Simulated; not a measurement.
The system is NaTiO2.

```
Ti Na O
1.0
     1.50659    0.86983    5.39905
    -1.50659    0.86983    5.39905
     0.00000   -1.73966    5.39905
Ti Na O
1 1 2
Cartesian
  0.0000 0.0000 8.0986
  0.0000 0.0000 0.0000
  0.0000 0.0000 3.8257
  0.0000 0.0000 12.3714
```

The cell comes from a database or a generator and needn't be the stable form of this composition.

| Item | Value |
| --- | --- |
| Program | unnamed code |
| Task | relaxation of cell and atoms |
| Functional | revPBE |
| Potentials or basis | built-in PAW |
| Cutoff | 420 eV (not typed: the program's choice for these potentials) |
| k mesh | 10 × 10 × 10 |
| Occupations | fermi-dirac, width 0.05 eV |
| Spin | no spin polarisation |

At the start: volume 10.61 Å³/atom.

Q: How do energy, volume and symmetry change on relaxing?

A: It ends after 8 steps and the volume is 11.04 Å³/atom (+4.1 %); space group R-3m (No. 166, to 0.05 Å).

Step by step:
```tsv
step	energy change (eV)	largest force (eV/Å)	volume (Å³)
1	0.0000	0.2674	42.45
2	-0.0348	0.1201	43.31
3	-0.0399	0.0398	43.85
4	-0.0398	0.0043	44.05
5	-0.0469	0.0051	44.05
6	-0.0467	0.0001	44.16
7	-0.0467	0.0001	44.17
8	-0.0471	0.0001	44.17
```

Final structure:
```
Ti Na O
1.0
     1.50841    0.87088    5.60461
    -1.50841    0.87088    5.60461
     0.00000   -1.74176    5.60461
Ti Na O
1 1 2
Cartesian
  0.0000 0.0000 8.4069
  0.0000 0.0000 0.0000
  0.0000 0.0000 3.9611
  0.0000 0.0000 12.8527
```

Caveat: the plane-wave basis is chosen anew once the cell has moved, so the energies of steps on either side of that aren't comparable; the pressure holds a Pulay correction of +0.5 GPa for the finite cutoff; an odd number of electrons without spin polarisation forces a metal; a magnetic or distorted state may lie lower; the PAW data sets come from PBE, with cores solved anew for the run's functional, which leaves a small shift of forces and pressure.

A run of the revPBE cell relaxation behind this (4 atoms in its input) needed 29 s (wall time) on one thread of Intel Xeon at 2.3 GHz, with a peak memory of 0.44 GiB. Launch command: `dft run input.yaml --threads 1 --pin off --max-ram 3584MiB --backend cpu --events-out ev --progress --plain --runs-dir out`. The host was shared with other jobs. The program was a development build.
